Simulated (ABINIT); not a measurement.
# TiO (P1) in ABINIT: settings compared

Aim: see how the results for TiO move with the level of theory and the settings. Levels: WC, LDA. Tasks: single point.

All numbers are computed with ABINIT 10.8.3 (patched build); they aren't measurements. Logs are shortened: lines on timing, memory, paths and dates and some standing lists are left out, and cuts for length are marked. The log counts tension as positive stress, the text compression.

## (1) Starting point

The typed cell holds 2 atoms: a = 3.031 Å, b = 3.031 Å, c = 3.238 Å, α = 90.00°, β = 90.00°, γ = 120.00°.

## (2) Single point, WC

Input file run.abi:

```
pp_dirpath "./"
pseudos "Ti.upf, O.upf"

acell 3.0309987 3.0309986974 3.2377 Angstrom
rprim
     1.0000000000     0.0000000000     0.0000000000
    -0.5000000004     0.8660254035     0.0000000000
     0.0000000000     0.0000000000     1.0000000000
ntypat 2
znucl 22 8
natom 2
typat 1 2
xred
     0.6377449100     0.2888852500     0.0680023400
     0.0289217500     0.0444480800     0.4319976600
chkprim 0
chksymtnons 0
tolsym 1.0e-6

ecut 42.0

kptopt 1
ngkpt 8 8 6
nshiftk 1
shiftk 0.0 0.0 0.0

ixc 23

nband 13
occopt 3
tsmear 0.05 eV

nstep 100
tolvrs 1.0e-10

iomode 3
prtwf 0
prtden 0
prteig 0
prtebands 0
```

Potentials or basis: PseudoDojo NC SR PBEsol v0.4 stringent.

On the command line:

```
$ abinit run.abi > log 2>&1
```

run.abo:

```text
.Version 10.8.3 of ABINIT
 Symmetries : space group P1 (#  1); Bravais aP (primitive triclinic)
================================================================================
 Values of the parameters that define the memory need of the present run
     intxc =       0    ionmov =       0      iscf =       7    lmnmax =       6
     lnmax =       6     mgfft =      36  mpssoang =       3    mqgrid =    3001
     natom =       2  nloc_mem =       1    nspden =       1   nspinor =       1
    nsppol =       1      nsym =       1    n1xccc =    2501    ntypat =       2
    occopt =       3   xclevel =       2
       mpw =        2296          nfft =       46656          nkpt =         196
================================================================================
================================================================================

--------------------------------------------------------------------------------
------------- Echo of variables that govern the present computation ------------
--------------------------------------------------------------------------------
 -outvars: echo values of preprocessed input variables --------
            acell      5.7277574310E+00  5.7277574261E+00  6.1183662779E+00 Bohr
              amu      4.78800000E+01  1.59994000E+01
          chkprim           0
      chksymtnons           0
             ecut      4.20000000E+01 Hartree
                       outvar_i_n : Printing only first  50 k-points.
              ixc          23
                       outvar_i_n : Printing only first  50 k-points.
         kptrlatt        8    0    0      0    8    0      0    0    6
          kptrlen      3.67101977E+01
            natom           2
            nband          13
            ngfft          36      36      36
             nkpt         196
            nstep         100
             nsym           1
           ntypat           2
                       prtocc : prtvol=0, do not print more k-points.
           occopt           3
           prtden           0
        prtebands           0
           prteig           0
            prtwf           0
            rprim      1.0000000000E+00  0.0000000000E+00  0.0000000000E+00
                      -5.0000000040E-01  8.6602540350E-01  0.0000000000E+00
                       0.0000000000E+00  0.0000000000E+00  1.0000000000E+00
          spgroup           1
           tolsym      1.00000000E-06
           tolvrs      1.00000000E-10
           tsmear      1.83746611E-03 Hartree
            typat      1  2
                       outvars : Printing only first  50 k-points.
           xangst      1.4951985846E+00  7.5830121062E-01  2.2017117622E-01
                       2.0300750307E-02  1.1667273727E-01  1.3986788238E+00
            xcart      2.8255158287E+00  1.4329816090E+00  4.1606322387E-01
                       3.8362858230E-02  2.2047951980E-01  2.6431199151E+00
             xred      6.3774491000E-01  2.8888525000E-01  6.8002340000E-02
                       2.8921750000E-02  4.4448080000E-02  4.3199766000E-01
            znucl       22.00000    8.00000

================================================================================

 chkinp: Checking input parameters for consistency.

================================================================================
== DATASET  1 ==================================================================

--- !DatasetInfo
iteration_state: {dtset: 1, }
dimensions: {natom: 2, nkpt: 196, mband: 13, nsppol: 1, nspinor: 1, nspden: 1, mpw: 2296, }
cutoff_energies: {ecut:  42.0, pawecutdg:  -1.0, }
electrons: {nelect:   1.80000000E+01, charge:   0.00000000E+00, occopt:   3.00000000E+00, tsmear:   1.83746611E-03, }
meta: {optdriver: 0, ionmov: 0, optcell: 0, iscf: 7, paral_kgb: 0, }
...

 Exchange-correlation functional for the present dataset will be:
  GGA: Wu Cohen functional - ixc=23
  Z. Wu and R. E. Cohen, PRB 73, 235116 (2006)

 Real(R)+Recip(G) space primitive vectors, cartesian coordinates (Bohr,Bohr^-1):
 R(1)=  5.7277574  0.0000000  0.0000000  G(1)=  0.1745884  0.1007987  0.0000000
 R(2)= -2.8638787  4.9603834  0.0000000  G(2)=  0.0000000  0.2015973  0.0000000
 R(3)=  0.0000000  0.0000000  6.1183663  G(3)=  0.0000000  0.0000000  0.1634423
 Unit cell volume ucvol=  1.7383425E+02 bohr^3
 Angles (23,13,12)=  9.00000000E+01  9.00000000E+01  1.20000000E+02 degrees

 getcut: wavevector=  0.0000  0.0000  0.0000  ngfft=  36  36  36
         ecut(hartree)=     42.000   => boxcut(ratio)=   2.01687

--- Pseudopotential description ------------------------------------------------
- pspini: atom type   1  psp file is ./Ti.upf
12 -116133 2 -1 1586                          pspcod,pspxc,lmax,lloc,mmax
     nproj     2     2     2

- pspini: atom type   2  psp file is ./O.upf
12 -116133 2 -1 936                           pspcod,pspxc,lmax,lloc,mmax
     nproj     2     2     1

   3.77477870E+02                                ecore*ucvol(ha*bohr**3)
--------------------------------------------------------------------------------

================================================================================

--- !BeginCycle
iteration_state: {dtset: 1, }
solver: {iscf: 7, nstep: 100, nline: 4, wfoptalg: 0, }
tolerances: {tolvrs: 1.00E-10, }
...

     iter   Etot(hartree)      deltaE(h)  residm     vres2
 ETOT  1  -75.723385403879    -7.572E+01 2.389E-01 6.978E+02
 ETOT  2  -74.599450022236     1.124E+00 2.174E-01 5.842E+03
 ETOT  3  -75.924615393368    -1.325E+00 3.428E-02 5.431E+01
 ETOT  4  -75.935159404805    -1.054E-02 4.893E-02 1.096E+01
 ETOT  5  -75.935744280175    -5.849E-04 1.080E-02 6.773E+00
 ETOT  6  -75.936887359213    -1.143E-03 4.274E-03 5.508E-01
 ETOT  7  -75.936993265384    -1.059E-04 2.130E-03 3.955E-02
 ETOT  8  -75.937000507433    -7.242E-06 2.457E-03 7.224E-04
 ETOT  9  -75.937000692516    -1.851E-07 2.187E-03 5.812E-05
 ETOT 10  -75.937000708677    -1.616E-08 1.299E-03 5.907E-06
 ETOT 11  -75.937000711076    -2.399E-09 1.644E-03 1.008E-07
 ETOT 12  -75.937000711419    -3.432E-10 6.013E-04 1.366E-08
 ETOT 13  -75.937000711503    -8.340E-11 9.826E-04 2.565E-09
 ETOT 14  -75.937000711525    -2.211E-11 3.402E-04 1.981E-10
 ETOT 15  -75.937000711531    -6.011E-12 5.271E-04 2.386E-11

 At SCF step   15       vres2   =  2.39E-11 < tolvrs=  1.00E-10 =>converged.

 Cartesian components of stress tensor (hartree/bohr^3)
  sigma(1 1)=  8.79079041E-04  sigma(3 2)=  1.83171799E-04
  sigma(2 2)=  6.59972961E-04  sigma(3 1)=  6.79401986E-05
  sigma(3 3)=  9.63273677E-04  sigma(2 1)= -8.19848458E-06

--- !ResultsGS
iteration_state: {dtset: 1, }
comment   : Summary of ground state results
lattice_vectors:
- [  5.7277574,   0.0000000,   0.0000000, ]
- [ -2.8638787,   4.9603834,   0.0000000, ]
- [  0.0000000,   0.0000000,   6.1183663, ]
lattice_lengths: [   5.72776,    5.72776,    6.11837, ]
lattice_angles: [ 90.000,  90.000, 120.000, ] # degrees, (23, 13, 12)
lattice_volume:   1.7383425E+02
convergence: {deltae: -6.011E-12, res2:  2.386E-11, residm:  5.271E-04, diffor: null, }
etotal    :  -7.59370007E+01
entropy   :   0.00000000E+00
fermie    :   3.13936538E-01
cartesian_stress_tensor: # hartree/bohr^3
- [  8.79079041E-04,  -8.19848458E-06,   6.79401986E-05, ]
- [ -8.19848458E-06,   6.59972961E-04,   1.83171799E-04, ]
- [  6.79401986E-05,   1.83171799E-04,   9.63273677E-04, ]
pressure_GPa:  -2.4540E+01
xred      :
- [  6.3774E-01,   2.8889E-01,   6.8002E-02, Ti]
- [  2.8922E-02,   4.4448E-02,   4.3200E-01,  O]
cartesian_forces: # hartree/bohr
- [  4.25883289E-03,   1.15932250E-02,  -1.85814849E-02, ]
- [ -4.25883289E-03,  -1.15932250E-02,   1.85814849E-02, ]
force_length_stats: {min:   2.23117033E-02, max:   2.23117033E-02, mean:   2.23117033E-02, }
...

 Integrated electronic density in atomic spheres:
 ------------------------------------------------
 Atom  Sphere_radius  Integrated_density
    1        2.00000          9.48700942
    2        2.00000          6.11390523
================================================================================

 ----iterations are completed or convergence reached----

 Mean square residual over all n,k,spin=   65.278E-08; max=  52.712E-05
 reduced coordinates (array xred) for    2 atoms
       0.637744910000      0.288885250000      0.068002340000
       0.028921750000      0.044448080000      0.431997660000
 rms dE/dt=  7.2049E-02; max dE/dt=  1.1366E-01; dE/dt below (all hartree)
    1      -0.024392126026     -0.045312611228      0.113662544371
    2       0.024394997444      0.045307509449     -0.113714117257

 cartesian coordinates (angstrom) at end:
    1      1.49519858456734     0.75830121062341     0.22017117621800
    2      0.02030075030687     0.11667273726812     1.39867882378200

 cartesian forces (hartree/bohr) at end:
    1      0.00425883289038     0.01159322498883    -0.01858148493422
    2     -0.00425883289038    -0.01159322498883     0.01858148493422
 frms,max,avg= 1.2881668E-02 1.8581485E-02  -2.507E-07  3.695E-07  4.215E-06 h/b

 cartesian forces (eV/Angstrom) at end:
    1      0.21899799240786     0.59614759804815    -0.95549837274553
    2     -0.21899799240786    -0.59614759804815     0.95549837274553
 frms,max,avg= 6.6240200E-01 9.5549837E-01  -1.289E-05  1.900E-05  2.167E-04 e/A
 length scales=  5.727757430983  5.727757426069  6.118366277852 bohr
              =  3.030998700000  3.030998697400  3.237700000000 angstroms
 Fermi (or HOMO) energy (hartree) =   0.31394   Average Vxc (hartree)=  -0.42389
 Eigenvalues (hartree) for nkpt= 196  k points:
 kpt#   1, nband= 13, wtk=  0.00260, kpt=  0.0000  0.0000  0.0000 (reduced coord)
  -1.80289   -0.93701   -0.92642   -0.92321   -0.41859    0.10932    0.13463    0.14413
   0.26203    0.33016    0.33912    0.36812    0.38834
      occupation numbers for kpt#   1
   2.00000    2.00000    2.00000    2.00000    2.00000    2.00000    2.00000    2.00000
   2.00000    0.00029    0.00000    0.00000    0.00000
 prteigrs : prtvol=0 or 1, do not print more k-points.

--- !EnergyTerms
iteration_state     : {dtset: 1, }
comment             : Components of total free energy in Hartree
kinetic             :  3.44951494358356E+01
hartree             :  1.65685422975875E+01
xc                  : -1.27912087795589E+01
Ewald energy        : -5.42825378946198E+01
psp_core            :  2.17148161804975E+00
local_psp           : -5.98728658137954E+01
non_local_psp       : -2.22539329325498E+00
internal            : -7.59368324297563E+01
'-kT*entropy'       : -1.68281774495533E-04
total_energy        : -7.59370007115308E+01
total_energy_eV     : -2.06635105672280E+03
band_energy         : -8.79176475977749E+00
...

 Cartesian components of stress tensor (hartree/bohr^3)
  sigma(1 1)=  8.79079041E-04  sigma(3 2)=  1.83171799E-04
  sigma(2 2)=  6.59972961E-04  sigma(3 1)=  6.79401986E-05
  sigma(3 3)=  9.63273677E-04  sigma(2 1)= -8.19848458E-06

-Cartesian components of stress tensor (GPa)         [Pressure= -2.4540E+01 GPa]
- sigma(1 1)=  2.58633983E+01  sigma(3 2)=  5.38910037E+00
- sigma(2 2)=  1.94170749E+01  sigma(3 1)=  1.99886965E+00
- sigma(3 3)=  2.83404900E+01  sigma(2 1)= -2.41207744E-01

== END DATASET(S) ==============================================================
================================================================================

 -outvars: echo values of variables after computation  --------
            acell      5.7277574310E+00  5.7277574261E+00  6.1183662779E+00 Bohr
           etotal     -7.5937000712E+01
            fcart      4.2588328904E-03  1.1593224989E-02 -1.8581484934E-02
                      -4.2588328904E-03 -1.1593224989E-02  1.8581484934E-02
            rprim      1.0000000000E+00  0.0000000000E+00  0.0000000000E+00
                      -5.0000000040E-01  8.6602540350E-01  0.0000000000E+00
                       0.0000000000E+00  0.0000000000E+00  1.0000000000E+00
           strten      8.7907904050E-04  6.5997296095E-04  9.6327367693E-04
                       1.8317179867E-04  6.7940198570E-05 -8.1984845775E-06
           xangst      1.4951985846E+00  7.5830121062E-01  2.2017117622E-01
                       2.0300750307E-02  1.1667273727E-01  1.3986788238E+00
             xred      6.3774491000E-01  2.8888525000E-01  6.8002340000E-02
                       2.8921750000E-02  4.4448080000E-02  4.3199766000E-01
 Calculation completed.
```

Run time: 4.1 min. Hardware: 1 thread of Arm Neoverse V1, shared host; peak memory 0.15 GiB.

What came out:

```
Free energy                                           : -2066.3511 eV
Pressure                                              : -24.5 GPa
Largest force                                         : 1.147 eV/Å
Band gap on the k mesh                                : none (metal or under the smearing width)
Valence electrons inside the program's atomic spheres : Ti 9.49; O 6.11
```

Forces on the atoms (eV/Å):
```
Ti   0.219  0.596 -0.955
O   -0.219 -0.596  0.955
```

Caveat: so large a pressure means that the cell lies far from this level's equilibrium, or that cutoff or potentials fall short; the potentials were made for another functional, which shifts forces and pressure; semilocal functionals often make such compounds metallic where correlation or magnetic order opens a gap, which also shifts bond lengths.

## (3) Single point, LDA (cell stretched)

run.abi: that of step 2 with these lines changed.

```diff
@@ -1,5 +1,7 @@
+# Pseudopotentials
 pp_dirpath "./"
-pseudos "Ti.upf, O.upf"
+pseudos "Ti.LDA_PW-JTH.xml, O.LDA_PW-JTH.xml"
 
-acell 3.0309987 3.0309986974 3.2377 Angstrom
+# Structure
+acell 5.8765964572 5.8765964522 6.2773554965
 rprim
@@ -19,4 +21,7 @@
 
-ecut 42.0
+# Plane-wave basis
+ecut 19.0
+pawecutdg 38.0
 
+# k points
 kptopt 1
@@ -26,4 +31,6 @@
 
-ixc 23
+# Exchange and correlation
+ixc 7
 
+# Bands and occupations
 nband 13
@@ -32,9 +39,14 @@
 
+# SCF cycle
 nstep 100
-tolvrs 1.0e-10
+tolvrs 1.0e-9
 
+# Output
 iomode 3
 prtwf 0
-prtden 0
 prteig 0
 prtebands 0
+prtden 1
+prtvha 1
+prtvclmb 1
+prtpot 1
```

Potentials or basis: JTH PAW LDA v2.0.

On the command line:

```
$ abinit run.abi > log 2>&1
```

Wall time 64 s (1 thread of Arm Neoverse V1, shared host); peak memory 0.14 GiB.

It converged, with:

- Free energy: -2038.7081 eV
- Pressure: -34.3 GPa
- Largest force: 0.314 eV/Å
- Band gap on the k mesh: none (metal or under the smearing width)
- Valence electrons inside the program's atomic spheres: Ti 10.06; O 4.45

Forces in eV/Å, atoms in the order of the input:
```
Ti   0.107  0.295 -0.019
O   -0.107 -0.295  0.019
```

Stress tensor (GPa, compression positive):
```
-38.00  -0.16  -1.28
 -0.16 -27.61  -3.44
 -1.28  -3.44 -37.22
```

Levels at points of the mesh, in eV from the Fermi level:
| k point | band 7 | band 8 | band 9 | band 10 | band 11 | band 12 |
| --- | --- | --- | --- | --- | --- | --- |
| (0.00, 0.00, 0.00) | -4.53 | -4.25 | -1.39 | 0.32 | 0.61 | 1.29 |
| (0.50, 0.00, 0.00) | -4.83 | -4.33 | -1.00 | 0.83 | 1.07 | 1.50 |
| (0.00, 0.50, 0.00) | -4.79 | -4.63 | -0.82 | 0.73 | 1.17 | 1.54 |
| (0.50, 0.50, 0.00) | -4.82 | -4.44 | -0.84 | 0.78 | 1.04 | 1.54 |
| (0.00, 0.00, 0.50) | -4.69 | -3.89 | 0.22 | 0.35 | 0.79 | 1.32 |
| (0.50, 0.00, 0.50) | -5.54 | -4.52 | -0.71 | 0.60 | 1.79 | 1.88 |
| (0.00, 0.50, 0.50) | -5.80 | -5.15 | -0.16 | 0.91 | 1.86 | 1.87 |
| (0.50, 0.50, 0.50) | -5.59 | -4.57 | -0.62 | 0.55 | 1.79 | 1.87 |

Caveat: semilocal functionals often make such compounds metallic where correlation or magnetic order opens a gap, which also shifts bond lengths.
